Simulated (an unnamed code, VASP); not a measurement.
# Two plane-wave programs on InGaAs2

Contents of INCAR:

```
SYSTEM = InGaAs2
PREC = Accurate
ENCUT = 520
EDIFF = 1E-7
ISMEAR = -1
SIGMA = 0.05
LREAL = .FALSE.
LASPH = .TRUE.
NELM = 80
ALGO = Normal
ISIF = 2
LWAVE = .FALSE.
LCHARG = .FALSE.
GGA = PE
NBANDS = 26
```

File KPOINTS:

```
regular mesh
0
G
  6 6 5
  0 0 0
```

POSCAR

```
InGaAs2
1.0
    4.3078653997      0.0000000000      0.0000000000
    0.0000000000      4.3078653997      0.0000000000
    0.0000000000      0.0000000000      6.0790825500
In As Ga
1 2 1
Direct
    0.0000000000      0.0000000000      0.5000000000
    0.0000000000      0.5000000000      0.2315250000
    0.5000000000      0.0000000000      0.7684750000
    0.5000000000      0.5000000000      0.0000000000
```

input.yaml

```yaml
crystal:
  lattice:
    - [4.3078653997, 0.0, 0.0]
    - [0.0, 4.3078653997, 0.0]
    - [0.0, 0.0, 6.07908255]
  atoms:
    - { symbol: In, position: [0.0, 0.0, 0.5] }
    - { symbol: As, position: [0.0, 0.5, 0.231525] }
    - { symbol: As, position: [0.5, 0.0, 0.768475] }
    - { symbol: Ga, position: [0.5, 0.5, 0.0] }
hamiltonian:
  xc: pbe
  pseudopotentials: { kind: paw }
kpoints:
  mp_grid: { grid: [6, 6, 5] }
scf:
  occupations: { method: fermi_dirac, width: 0.05 }
output:
  forces: true
  stress: true
  eigenvalues: true
  write_density: true
  write_potential: true
  elf: true
  volumetric_format: npy
```

Change from the starting cell: volume scaled by 1.06.

Alike in both runs: task single point; functional PBE; k mesh 6 × 6 × 5; occupations fermi-dirac, width 0.05 eV; no spin polarisation.

|  | VASP | unnamed code |
| --- | --- | --- |
| version | VASP 6.6.1 | unnamed code |
| potentials or method | VASP PAW PBE potentials, release 64 (In_d, As, Ga_d) | unnamed-code PAW |
| plane-wave cutoff (eV) | 520 | 420 |
| valence electrons in the cell | 36 | 56 |

|  | VASP | unnamed code | unnamed code less VASP |
| --- | --- | --- | --- |
| gap on the k mesh at the Fermi level (eV) | none | none | - |
| pressure (GPa) | -2.7 | -2.7 | -0.07 |
| largest component of the traceless stress (GPa) | 0.15 | 0.15 | +0.003 |

A gap of «none» marks a metal or a gap that the smearing closes. The functional is the same, so the differences come from potentials, cutoffs and numerics. The two sets of potentials don't hold the same shells in valence.

Run times:

|  | VASP | unnamed code |
| --- | --- | --- |
| wall time | not given | 3.2 s |
| run on | 1 core | 2 threads |
| processor | Intel Xeon 6975P-C (Granite Rapids) | Intel Xeon Platinum 8581C (Emerald Rapids) |
| launch command | `mpirun -np 1 vasp_std > vasp.out` | `dft run input.yaml --threads 2 --pin off --max-ram 5120MiB --backend cpu --events-out ev --progress --plain --runs-dir out` |

Each run was timed once on a shared host, so it is rough. A time includes anything else that the run computed. The unnamed code was a development build.
